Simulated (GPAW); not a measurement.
# Cu3N (Pm-3m) in GPAW: settings compared

Aim: see how the results for Cu3N move with the level of theory and the settings. Levels: revPBE+D4, PBEsol+D4. Tasks: equation of state.

Everything below comes from runs of GPAW 26.7.0. Logs are shortened: lines on timing, memory, paths and dates and some standing lists are left out, and cuts for length are marked. The log counts tension as positive stress, the text compression.

**1. The crystal as given**

Symmetry: Pm-3m, No. 221, cubic system. Conventional cell: a = 3.807 Å, b = 3.807 Å, c = 3.807 Å, α = 90.00°, β = 90.00°, γ = 90.00°. Cu (site symmetry 4/mmm) has 2 N at 1.90 Å as nearest neighbours. Around N (site symmetry m-3m) lie 6 Cu at 1.90 Å.

**2. Equation of state, revPBE+D4**

The input, run.py:

```python
from ase.calculators.mixing import SumCalculator
from ase.eos import EquationOfState
from ase.io import Trajectory, read
from ase.units import GPa
from dftd4.ase import DFTD4
from gpaw import GPAW, PW

atoms = read('Cu3N.cif')

traj = Trajectory('eos.traj', 'w')
volumes, energies = [], []
for x in [0.94, 0.96, 0.98, 1.0, 1.02, 1.04, 1.06]:
    a = atoms.copy()
    a.set_cell(atoms.cell * x**(1 / 3), scale_atoms=True)
    calc = GPAW(mode=PW(800),
                xc='revPBE',
                kpts={'size': (6, 6, 6), 'gamma': True},
                occupations={'name': 'fermi-dirac', 'width': 0.05},
                nbands=37,
                convergence={'density': 1e-05, 'energy': 1e-05},
                maxiter=150,
                txt=f'eos-{x:.2f}.txt')
    a.calc = SumCalculator([calc, DFTD4(method='revpbe')])
    energies.append(a.get_potential_energy())
    volumes.append(a.get_volume())
    p = -a.get_stress()[:3].mean() / GPa
    calc.write(f'eos-{x:.2f}.gpw')
    traj.write(a)
    print(f'{x:.2f} {volumes[-1]:10.4f} A^3 {energies[-1]:14.6f} eV {p:9.3f} GPa', flush=True)

v0, e0, B = EquationOfState(volumes, energies, eos='birchmurnaghan').fit()
print(f'V0 = {v0:.4f} A^3, E0 = {e0:.6f} eV, B0 = {B / GPa:.2f} GPa')
```

The input, Cu3N.cif:

```cif
data_Cu3N
_cell_length_a 3.80700000
_cell_length_b 3.80700000
_cell_length_c 3.80700000
_cell_angle_alpha 90.00000000
_cell_angle_beta 90.00000000
_cell_angle_gamma 90.00000000
_space_group_name_H-M_alt 'Pm-3m'
_space_group_name_Hall '-P 4 2 3'
_space_group_IT_number 221
loop_
_space_group_symop_operation_xyz
'x,y,z'
'-x,-y,-z'
'-y,x,z'
'y,-x,-z'
'-x,-y,z'
'x,y,-z'
'y,-x,z'
'-y,x,-z'
'x,-y,-z'
'-x,y,z'
'-y,-x,-z'
'y,x,z'
'-x,y,-z'
'x,-y,z'
'y,x,-z'
'-y,-x,z'
'z,x,y'
'-z,-x,-y'
'z,-y,x'
'-z,y,-x'
'z,-x,-y'
'-z,x,y'
'z,y,-x'
'-z,-y,x'
'-z,x,-y'
'z,-x,y'
'-z,-y,-x'
'z,y,x'
'-z,-x,y'
'z,x,-y'
'-z,y,x'
'z,-y,-x'
'y,z,x'
'-y,-z,-x'
'x,z,-y'
'-x,-z,y'
'-y,z,-x'
'y,-z,x'
'-x,z,y'
'x,-z,-y'
'-y,-z,x'
'y,z,-x'
'-x,-z,-y'
'x,z,y'
'y,-z,-x'
'-y,z,x'
'x,-z,y'
'-x,z,-y'
loop_
_atom_site_label
_atom_site_type_symbol
_atom_site_symmetry_multiplicity
_atom_site_Wyckoff_symbol
_atom_site_fract_x
_atom_site_fract_y
_atom_site_fract_z
_atom_site_occupancy
Cu1 Cu 3 d 0.0000000000 0.0000000000 0.5000000000 1
N1 N 1 a 0.0000000000 0.0000000000 0.0000000000 1
```

Potentials or basis: the program's PAW data sets (release 1.2.1) made for this functional, pw.

On the command line:

```console
$ OMP_NUM_THREADS=1 python run.py
```

Output:

```text
__  _  _
 | _ |_)|_||  |
 |__||  | ||/\| - 26.7.0

Input parameters:
  mode=PW(ecut=800.0),
  convergence={'density': 1e-05, 'energy': 1e-05},
  kpts=MonkhorstPack(size=(6, 6, 6), gamma=True),
  maxiter=150,
  nbands=37,
  occupations=Occupations(name='fermi-dirac', width=0.05),
  xc=XC(name='revPBE')

Diagonalizing LCAO Hamiltonian
Converting LCAO to pw mode
   .--------.
  /|        |
 * |        |
 | |        |
 | |        |
 Cu.--------.
 |Cu       /
 N---Cu---*

Atoms  # Å, Bohr magnetons
|   | symbol |        x |        y |        z |    initial magnetic moments |
|---|--------|----------|----------|----------|-----------------------------|
| 0 |     Cu | 0.000000 | 0.000000 | 1.864642 | ( 0.0000,  0.0000,  0.0000) |
| 1 |     Cu | 1.864642 | 0.000000 | 0.000000 | ( 0.0000,  0.0000,  0.0000) |
| 2 |     Cu | 0.000000 | 1.864642 | 0.000000 | ( 0.0000,  0.0000,  0.0000) |
| 3 |      N | 0.000000 | 0.000000 | 0.000000 | ( 0.0000,  0.0000,  0.0000) |

Unit cell  # Å
| periodic |        x |        y |        z |  lengths |    angles |
|----------|----------|----------|----------|----------|-----------|
|      yes | 3.729284 | 0.000000 | 0.000000 | 3.729284 | 90.000000 |
|      yes | 0.000000 | 3.729284 | 0.000000 | 3.729284 | 90.000000 |
|      yes | 0.000000 | 0.000000 | 3.729284 | 3.729284 | 90.000000 |

Number of symmetries: 48
Symmetry operations  # r_c * U_cc + t_c -> r_c
|    | kind |            matrix            |
|----|------|------------------------------|
|  0 |  E   |  1, 0, 0,  0, 1, 0,  0, 0, 1 |
|  1 |  σ   |  1, 0, 0,  0, 1, 0,  0, 0,-1 |
|  2 |  σ   |  1, 0, 0,  0, 0, 1,  0, 1, 0 |
|  3 |  C4  |  1, 0, 0,  0, 0, 1,  0,-1, 0 |
|  4 |  C4  |  1, 0, 0,  0, 0,-1,  0, 1, 0 |
|  5 |  σ   |  1, 0, 0,  0, 0,-1,  0,-1, 0 |
|  6 |  σ   |  1, 0, 0,  0,-1, 0,  0, 0, 1 |
|  7 |  C2  |  1, 0, 0,  0,-1, 0,  0, 0,-1 |
|  8 |  σ   |  0, 1, 0,  1, 0, 0,  0, 0, 1 |
|  9 |  C2  |  0, 1, 0,  1, 0, 0,  0, 0,-1 |
| 10 |  C3  |  0, 1, 0,  0, 0, 1,  1, 0, 0 |
| 11 |  S6  |  0, 1, 0,  0, 0, 1, -1, 0, 0 |
| 12 |  S6  |  0, 1, 0,  0, 0,-1,  1, 0, 0 |
| 13 |  C3  |  0, 1, 0,  0, 0,-1, -1, 0, 0 |
| 14 |  C4  |  0, 1, 0, -1, 0, 0,  0, 0, 1 |
| 15 |  S4  |  0, 1, 0, -1, 0, 0,  0, 0,-1 |
| 16 |  C3  |  0, 0, 1,  1, 0, 0,  0, 1, 0 |
| 17 |  S6  |  0, 0, 1,  1, 0, 0,  0,-1, 0 |
| 18 |  σ   |  0, 0, 1,  0, 1, 0,  1, 0, 0 |
| 19 |  C4  |  0, 0, 1,  0, 1, 0, -1, 0, 0 |
| 20 |  C2  |  0, 0, 1,  0,-1, 0,  1, 0, 0 |
| 21 |  S4  |  0, 0, 1,  0,-1, 0, -1, 0, 0 |
| 22 |  S6  |  0, 0, 1, -1, 0, 0,  0, 1, 0 |
| 23 |  C3  |  0, 0, 1, -1, 0, 0,  0,-1, 0 |
| 24 |  S6  |  0, 0,-1,  1, 0, 0,  0, 1, 0 |
| 25 |  C3  |  0, 0,-1,  1, 0, 0,  0,-1, 0 |
| 26 |  C4  |  0, 0,-1,  0, 1, 0,  1, 0, 0 |
| 27 |  σ   |  0, 0,-1,  0, 1, 0, -1, 0, 0 |
| 28 |  S4  |  0, 0,-1,  0,-1, 0,  1, 0, 0 |
| 29 |  C2  |  0, 0,-1,  0,-1, 0, -1, 0, 0 |
| 30 |  C3  |  0, 0,-1, -1, 0, 0,  0, 1, 0 |
| 31 |  S6  |  0, 0,-1, -1, 0, 0,  0,-1, 0 |
| 32 |  C4  |  0,-1, 0,  1, 0, 0,  0, 0, 1 |
| 33 |  S4  |  0,-1, 0,  1, 0, 0,  0, 0,-1 |
| 34 |  S6  |  0,-1, 0,  0, 0, 1,  1, 0, 0 |
| 35 |  C3  |  0,-1, 0,  0, 0, 1, -1, 0, 0 |
| 36 |  C3  |  0,-1, 0,  0, 0,-1,  1, 0, 0 |
| 37 |  S6  |  0,-1, 0,  0, 0,-1, -1, 0, 0 |
| 38 |  σ   |  0,-1, 0, -1, 0, 0,  0, 0, 1 |
| 39 |  C2  |  0,-1, 0, -1, 0, 0,  0, 0,-1 |
| 40 |  σ   | -1, 0, 0,  0, 1, 0,  0, 0, 1 |
[... 61 lines left out ...]
    compensation charges:
      type: gauss
      rc: 0.33  # [Å]
      lmax: 2
    cutoffs:
      filter: 2.06  # [Å]
      core: 2.43  # [Å]
    projectors
    | kind |    occ | energy [eV] | rcut [Å] |
    |------|--------|-------------|----------|
    |   4s |  1.000 |      -4.507 |    1.164 |
    |   4p |  0.000 |      -0.684 |    1.164 |
    |   3d | 10.000 |      -4.958 |    1.058 |
    |    s |        |      22.704 |    1.164 |
    |    p |        |      26.527 |    1.164 |
    |    d |        |      22.253 |    1.058 |

    Using partial waves for Cu as LCAO basis

  N:
    name:    Nitrogen
    Z:       7.0
    valence: 5
    core:    2
    charge:  0.0  # [|e|]
    compensation charges:
      type: gauss
      rc: 0.18  # [Å]
      lmax: 2
    cutoffs:
      filter: 1.11  # [Å]
      core: 0.96  # [Å]
    projectors
    | kind |    occ | energy [eV] | rcut [Å] |
    |------|--------|-------------|----------|
    |   2s |  2.000 |     -18.619 |    0.603 |
    |   2p |  3.000 |      -7.035 |    0.529 |
    |    s |        |       8.592 |    0.603 |
    |    p |        |      20.177 |    0.529 |
    |    d |        |       0.000 |    0.577 |

    Using partial waves for N as LCAO basis

Reference energy: -136559.809686  # eV

eigensolver:
  PPCG
  Converge bands: occupied
  niter=2

density mixing:
  MSR1-Mixer
  Pratt-step length: 0.05
  Maximum mixing coefficient: 0.75
  Old densities: 10
  SVD Regularization: 0.005
  Good broyden scale: 1.0
  Trust region scale: 1.0
  Backstep threshold: 4.0
  History deletion threshold: 6.0
  Fourier metric: weight=20.0, sigma=0.015

occupation numbers:
  Fermi-Dirac:
    width: 0.0500  # eV

poisson solver:
  ecut: 6400.0  # eV

xc functional:
  name: revPBE with 2 nearest neighbor stencil

convergence criteria:
- Maximum integral of absolute [dens]ity change: 1e-05 electrons / valence electron
- Maximum [total energy] change in last 3 cyles: 1e-05 eV / valence electron
- Maximum integral of absolute [eigenst]ate change: 4e-08 eV^2 / valence electron
maximum number of iterations: 150

SCF iterations
|iter     | |      energy | eigst |  dens |
|---------|-|-------------|-------|-------|
|iter:   1| |  -21.082097 | +0.40 |       |
|iter:   2| |  -19.312009 | -1.70 | -0.92 |
|iter:   3| |  -16.492377 | -1.27 | -1.03 |
|iter:   4| |  -16.452120 | -3.15 | -1.77 |
|iter:   5| |  -16.434681 | -3.67 | -1.89 |
|iter:   6| |  -16.430166 | -3.84 | -2.24 |
|iter:   7| |  -16.430203 | -5.80 | -3.27 |
|iter:   8| |  -16.430228c| -5.98 | -3.64 |
|iter:   9| |  -16.430226c| -7.79c| -4.37 |
|iter:  10| |  -16.430225c| -7.65c| -4.83 |
|iter:  11| |  -16.430225c| -8.56c| -5.85c|

Converged in 11 steps
Energy contributions relative to reference atoms: (reference = -136559.809686)

Energy contributions:
  Kinetic:          -9.458253
  Coulomb:           4.166953
  Zero:              0.356718
  External:          0.000000
  Xc:              -11.493456
  Entropy:          -0.004376
  Spinorbit:         0.000000
  ----------------------------
  Free energy:     -16.432413
  Extrapolated:    -16.430225

dipole moment: (-25.403203, -25.403203, -25.403203)  # |e|*Ang

Fermi level: 6.381
Eigenvalues  # (at kpt = [0.000, 0.000, 0.000])
| band index |      eig [eV] | occ [0-2] |
|------------|---------------|-----------|
|          0 |       -11.106 |     2.000 |
|        ... |               |           |
|         11 |         3.600 |     2.000 |
|         12 |         3.802 |     2.000 |
|         13 |         3.802 |     2.000 |
|         14 |         3.802 |     2.000 |
|         15 |         4.377 |     2.000 |
|         16 |         4.377 |     2.000 |
[... 8 lines left out ...]
|         25 |        19.114 |     0.000 |
|         26 |        19.114 |     0.000 |
|        ... |               |           |
|         36 |        26.585 |     0.000 |

No gap
No difference between direct/indirect transitions

Stress tensor  # eV/Ang^3
|         x |         y |         z |
|-----------|-----------|-----------|
| -0.102137 |  0.000000 |  0.000000 |
|  0.000000 | -0.102137 |  0.000000 |
|  0.000000 |  0.000000 | -0.102137 |

# Writing to eos-0.94.gpw (mode='')
```

eos-0.96.txt:

```text
SCF iterations
|iter     | |      energy | eigst |  dens |
|---------|-|-------------|-------|-------|
|iter:   1| |  -21.114708 | +0.39 |       |
|iter:   2| |  -19.352747 | -1.72 | -0.92 |
|iter:   3| |  -16.593101 | -1.29 | -1.03 |
|iter:   4| |  -16.558670 | -3.29 | -1.78 |
|iter:   5| |  -16.539862 | -3.51 | -1.89 |
[... 51 lines left out ...]
  (s=0, k=19, n=18, [0.50, 0.50, 0.50]) -> (s=0, k=16, n=19, [0.50, 0.50, 0.00])
Direct/indirect transitions are different
Direct gap: 0.596 eV
Transition at: (s=0, k=18, n=18, [0.50, 0.50, 0.33])

Stress tensor  # eV/Ang^3
|         x |         y |         z |
|-----------|-----------|-----------|
| -0.079904 |  0.000000 |  0.000000 |
|  0.000000 | -0.079904 |  0.000000 |
|  0.000000 |  0.000000 | -0.079904 |

# Writing to eos-0.96.gpw (mode='')
```

It took 5.1 min on 1 thread of Arm Neoverse V1, shared host; peak memory 0.31 GiB.

What came out:

| Property | Result |
| --- | --- |
| Equilibrium volume | 13.82 Å³/atom |
| Bulk modulus | 120 GPa |
| Pressure derivative of the bulk modulus | 4.4 |

Energy against volume, from the lowest point:
| volume (Å³/atom) | energy (meV/atom) |
| --- | --- |
| 12.966 | 22.15 |
| 13.242 | 9.79 |
| 13.518 | 2.62 |
| 13.794 | 0.00 |
| 14.070 | 1.73 |
| 14.346 | 7.07 |
| 14.622 | 15.82 |

Caveat: with these Cu and Au data sets, volumes or pressures lay over 1.5 % or 2 GPa off other programs in two to four cells of ten; the run has no spin polarisation.

**3. Equation of state, PBEsol+D4**

run.py: that of step 2 with these lines changed.

```diff
@@ -5,5 +5,7 @@
 from dftd4.ase import DFTD4
-from gpaw import GPAW, PW
+from gpaw import GPAW, PW, setup_paths
 
-atoms = read('Cu3N.cif')
+setup_paths.insert(0, '.')
+
+atoms = read('Cu3N.xyz')
 
@@ -15,3 +17,3 @@
     calc = GPAW(mode=PW(800),
-                xc='revPBE',
+                xc='PBEsol',
                 kpts={'size': (6, 6, 6), 'gamma': True},
@@ -22,3 +24,3 @@
                 txt=f'eos-{x:.2f}.txt')
-    a.calc = SumCalculator([calc, DFTD4(method='revpbe')])
+    a.calc = SumCalculator([calc, DFTD4(method='pbesol')])
     energies.append(a.get_potential_energy())
```

The input, Cu3N.xyz:

```xyz
4
Lattice="3.8070000000 0.0000000000 0.0000000000 0.0000000000 3.8070000000 0.0000000000 0.0000000000 0.0000000000 3.8070000000" Properties=species:S:1:pos:R:3 pbc="T T T"
Cu     0.0000000000      0.0000000000      1.9035000000
Cu     0.0000000000      1.9035000000      0.0000000000
Cu     1.9035000000      0.0000000000      0.0000000000
N      0.0000000000      0.0000000000      0.0000000000
```

Potentials or basis: PAW data sets generated in the run's folder for this functional, pw.

On the command line:

```console
$ gpaw-setup -f PBEsol Cu N
$ OMP_NUM_THREADS=1 python run.py
```

Output:

```text
__  _  _
 | _ |_)|_||  |
 |__||  | ||/\| - 26.7.0

Input parameters:
  mode=PW(ecut=800.0),
  convergence={'density': 1e-05, 'energy': 1e-05},
  kpts=MonkhorstPack(size=(6, 6, 6), gamma=True),
  maxiter=150,
  nbands=37,
  occupations=Occupations(name='fermi-dirac', width=0.05),
  xc=XC(name='PBEsol')

Diagonalizing LCAO Hamiltonian
Converting LCAO to pw mode
   .--------.
  /|        |
 * |        |
 | |        |
 | |        |
 Cu.--------.
 |Cu       /
 N---Cu---*

Atoms  # Å, Bohr magnetons
|   | symbol |        x |        y |        z |    initial magnetic moments |
|---|--------|----------|----------|----------|-----------------------------|
| 0 |     Cu | 0.000000 | 0.000000 | 1.864642 | ( 0.0000,  0.0000,  0.0000) |
| 1 |     Cu | 0.000000 | 1.864642 | 0.000000 | ( 0.0000,  0.0000,  0.0000) |
| 2 |     Cu | 1.864642 | 0.000000 | 0.000000 | ( 0.0000,  0.0000,  0.0000) |
| 3 |      N | 0.000000 | 0.000000 | 0.000000 | ( 0.0000,  0.0000,  0.0000) |

Unit cell  # Å
| periodic |        x |        y |        z |  lengths |    angles |
|----------|----------|----------|----------|----------|-----------|
|      yes | 3.729284 | 0.000000 | 0.000000 | 3.729284 | 90.000000 |
|      yes | 0.000000 | 3.729284 | 0.000000 | 3.729284 | 90.000000 |
|      yes | 0.000000 | 0.000000 | 3.729284 | 3.729284 | 90.000000 |

Number of symmetries: 48
Symmetry operations  # r_c * U_cc + t_c -> r_c
|    | kind |            matrix            |
|----|------|------------------------------|
|  0 |  E   |  1, 0, 0,  0, 1, 0,  0, 0, 1 |
|  1 |  σ   |  1, 0, 0,  0, 1, 0,  0, 0,-1 |
|  2 |  σ   |  1, 0, 0,  0, 0, 1,  0, 1, 0 |
|  3 |  C4  |  1, 0, 0,  0, 0, 1,  0,-1, 0 |
|  4 |  C4  |  1, 0, 0,  0, 0,-1,  0, 1, 0 |
|  5 |  σ   |  1, 0, 0,  0, 0,-1,  0,-1, 0 |
|  6 |  σ   |  1, 0, 0,  0,-1, 0,  0, 0, 1 |
|  7 |  C2  |  1, 0, 0,  0,-1, 0,  0, 0,-1 |
|  8 |  σ   |  0, 1, 0,  1, 0, 0,  0, 0, 1 |
|  9 |  C2  |  0, 1, 0,  1, 0, 0,  0, 0,-1 |
| 10 |  C3  |  0, 1, 0,  0, 0, 1,  1, 0, 0 |
| 11 |  S6  |  0, 1, 0,  0, 0, 1, -1, 0, 0 |
| 12 |  S6  |  0, 1, 0,  0, 0,-1,  1, 0, 0 |
| 13 |  C3  |  0, 1, 0,  0, 0,-1, -1, 0, 0 |
| 14 |  C4  |  0, 1, 0, -1, 0, 0,  0, 0, 1 |
| 15 |  S4  |  0, 1, 0, -1, 0, 0,  0, 0,-1 |
| 16 |  C3  |  0, 0, 1,  1, 0, 0,  0, 1, 0 |
| 17 |  S6  |  0, 0, 1,  1, 0, 0,  0,-1, 0 |
| 18 |  σ   |  0, 0, 1,  0, 1, 0,  1, 0, 0 |
| 19 |  C4  |  0, 0, 1,  0, 1, 0, -1, 0, 0 |
| 20 |  C2  |  0, 0, 1,  0,-1, 0,  1, 0, 0 |
| 21 |  S4  |  0, 0, 1,  0,-1, 0, -1, 0, 0 |
| 22 |  S6  |  0, 0, 1, -1, 0, 0,  0, 1, 0 |
| 23 |  C3  |  0, 0, 1, -1, 0, 0,  0,-1, 0 |
| 24 |  S6  |  0, 0,-1,  1, 0, 0,  0, 1, 0 |
| 25 |  C3  |  0, 0,-1,  1, 0, 0,  0,-1, 0 |
| 26 |  C4  |  0, 0,-1,  0, 1, 0,  1, 0, 0 |
[... 101 lines left out ...]
      type: gauss
      rc: 0.18  # [Å]
      lmax: 2
    cutoffs:
      filter: 1.11  # [Å]
      core: 0.96  # [Å]
    projectors
    | kind |    occ | energy [eV] | rcut [Å] |
    |------|--------|-------------|----------|
    |   2s |  2.000 |     -18.455 |    0.603 |
    |   2p |  3.000 |      -7.035 |    0.529 |
    |    s |        |       8.756 |    0.603 |
    |    p |        |      20.177 |    0.529 |
    |    d |        |       0.000 |    0.577 |

    Using partial waves for N as LCAO basis

Reference energy: -136429.411560  # eV

eigensolver:
  PPCG
  Converge bands: occupied
  niter=2

density mixing:
  MSR1-Mixer
  Pratt-step length: 0.05
  Maximum mixing coefficient: 0.75
  Old densities: 10
  SVD Regularization: 0.005
  Good broyden scale: 1.0
  Trust region scale: 1.0
  Backstep threshold: 4.0
  History deletion threshold: 6.0
  Fourier metric: weight=20.0, sigma=0.015

occupation numbers:
  Fermi-Dirac:
    width: 0.0500  # eV

poisson solver:
  ecut: 6400.0  # eV

xc functional:
  name: PBEsol with 2 nearest neighbor stencil

convergence criteria:
- Maximum integral of absolute [dens]ity change: 1e-05 electrons / valence electron
- Maximum [total energy] change in last 3 cyles: 1e-05 eV / valence electron
- Maximum integral of absolute [eigenst]ate change: 4e-08 eV^2 / valence electron
maximum number of iterations: 150

SCF iterations
|iter     | |      energy | eigst |  dens |
|---------|-|-------------|-------|-------|
|iter:   1| |  -24.926204 | +0.42 |       |
|iter:   2| |  -23.069462 | -1.66 | -0.90 |
|iter:   3| |  -20.243830 | -1.20 | -1.01 |
|iter:   4| |  -20.180280 | -2.96 | -1.74 |
|iter:   5| |  -20.157329 | -3.75 | -1.88 |
|iter:   6| |  -20.147344 | -3.73 | -2.16 |
|iter:   7| |  -20.147352 | -5.71 | -3.24 |
|iter:   8| |  -20.147370c| -6.08 | -3.58 |
|iter:   9| |  -20.147369c| -8.07c| -4.41 |
|iter:  10| |  -20.147368c| -7.53c| -4.77 |
|iter:  11| |  -20.147368c| -8.64c| -5.68c|

Converged in 11 steps
Energy contributions relative to reference atoms: (reference = -136429.411560)

Energy contributions:
  Kinetic:         -17.110909
  Coulomb:          10.809049
  Zero:              0.356719
  External:          0.000000
  Xc:              -14.199754
  Entropy:          -0.004945
  Spinorbit:         0.000000
  ----------------------------
  Free energy:     -20.149840
  Extrapolated:    -20.147368

dipole moment: (-25.474881, -25.474881, -25.474881)  # |e|*Ang

Fermi level: 6.066
Eigenvalues  # (at kpt = [0.000, 0.000, 0.000])
| band index |      eig [eV] | occ [0-2] |
|------------|---------------|-----------|
|          0 |       -11.339 |     2.000 |
|        ... |               |           |
|         11 |         3.256 |     2.000 |
|         12 |         3.518 |     2.000 |
|         13 |         3.518 |     2.000 |
|         14 |         3.518 |     2.000 |
|         15 |         4.087 |     2.000 |
|         16 |         4.087 |     2.000 |
[... 8 lines left out ...]
|         25 |        18.755 |     0.000 |
|         26 |        18.755 |     0.000 |
|        ... |               |           |
|         36 |        26.235 |     0.000 |

No gap
No difference between direct/indirect transitions

Stress tensor  # eV/Ang^3
|         x |         y |         z |
|-----------|-----------|-----------|
| -0.039795 |  0.000000 |  0.000000 |
|  0.000000 | -0.039795 |  0.000000 |
|  0.000000 |  0.000000 | -0.039795 |

# Writing to eos-0.94.gpw (mode='')
```

It took 5.1 min on 1 thread of Arm Neoverse V1, shared host; peak memory 0.31 GiB.

Results:

```yaml
Equilibrium_volume: 13.40 Å³/atom
Bulk_modulus: 135 GPa
Pressure_derivative_of_the_bulk_modulus: 4.3
```

Energy against volume, from the lowest point:
| volume (Å³/atom) | energy (meV/atom) |
| --- | --- |
| 12.966 | 5.73 |
| 13.242 | 0.32 |
| 13.518 | 0.00 |
| 13.794 | 4.12 |
| 14.070 | 12.51 |
| 14.346 | 24.48 |
| 14.622 | 39.69 |

Caveat: with these Cu and Au data sets, volumes or pressures lay over 1.5 % or 2 GPa off other programs in two to four cells of ten; the run has no spin polarisation.
